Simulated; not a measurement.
**Hg on a Zn site in ZnS**

All numbers below come from an electronic-structure code, DFT PBE, scalar-relativistic, plane waves, PAW. Run with 420 eV cutoff, 2×2×2 k-mesh, shifted by half a step, Gaussian smearing of 0.01 eV, collinear spin in charge +1, -1 alone.

Host crystal, relaxed:

```cif
data_structure
_symmetry_space_group_name_H-M 'P 1'
_symmetry_Int_Tables_number 1
_cell_length_a 3.8483
_cell_length_b 3.8483
_cell_length_c 3.8483
_cell_angle_alpha 60.000
_cell_angle_beta 60.000
_cell_angle_gamma 60.000
_cell_volume 40.30
loop_
_atom_site_label
_atom_site_type_symbol
_atom_site_fract_x
_atom_site_fract_y
_atom_site_fract_z
_atom_site_occupancy
Zn1 Zn 0.00000 0.00000 0.00000 1
S1 S 0.25000 0.25000 0.25000 1
```

Supercell of 32 atoms, rows in host cell vectors: 1 1 1; 1 1 -3; -3 1 1. Atoms relax at the host's cell from a start displaced at random by 0.05 Å near the defect, so other minima may exist. The cell is small, so energies carry finite-size errors of tenths of an eV. The host's Kohn–Sham gap is 2.02 eV. Atoms are taken from and returned to the elements' standard states. Charged cells are corrected for image charges with the computed static dielectric tensor (mean 9.4) and aligned with the host's potential at far atoms (alignment terms reach 0.29 eV; the program doubts the alignment in some charges, where it is up to 0.29 eV). No band-filling term is added, and the Fermi level counts from the host's valence band top.

Spin-orbit coupling is left out, which matters for the bands and energies of heavy elements.

Defect: Hg on a Zn site set at (0.000, 0.000, 0.000) of the host cell. Before relaxation its nearest neighbours are 4 S at 2.36 Å.

```tsv
charge	E_f at the valence band top (eV)	over the neutral state (eV)	moment (μB)	largest move (Å)	atoms near the site
+1	1.99	0.46	1.00	0.18	4 S at 2.53 Å
0	1.54	0.00	0.00	0.18	4 S at 2.53 Å
-1	4.66	3.12	1.00	0.31	4 S at 2.66 Å
```

Among the charges computed the stable one is 0 at the valence band top and stays so across the gap. In charge +1, -1 the extra carrier would gain by moving to a band edge of the host, so it isn't bound in the gap. In charge +1 the cell has partly filled bands: a level of the defect may be part filled, the carrier may sit in the host's bands, or levels may cross between the k points, so transitions that involve it are doubtful.

Timing: 7 of the runs behind this took 10 s to 8.2 min of wall time each (median 25 s), on 1 to 10 threads of various Arm Neoverse and Intel Xeon processors (where recorded). For example: PBE single point, 16 s on 4 threads; PBE relaxation (3 runs), 3.6 to 8.2 min each on 4 threads. Launch command of the longest: `dft run input.yaml --threads 4 --pin off --max-ram 10240MiB --backend cpu --events-out ev --progress --plain --runs-dir out`. Each time covers all that its run computed. Some machines were shared with other jobs. The program was a development build.
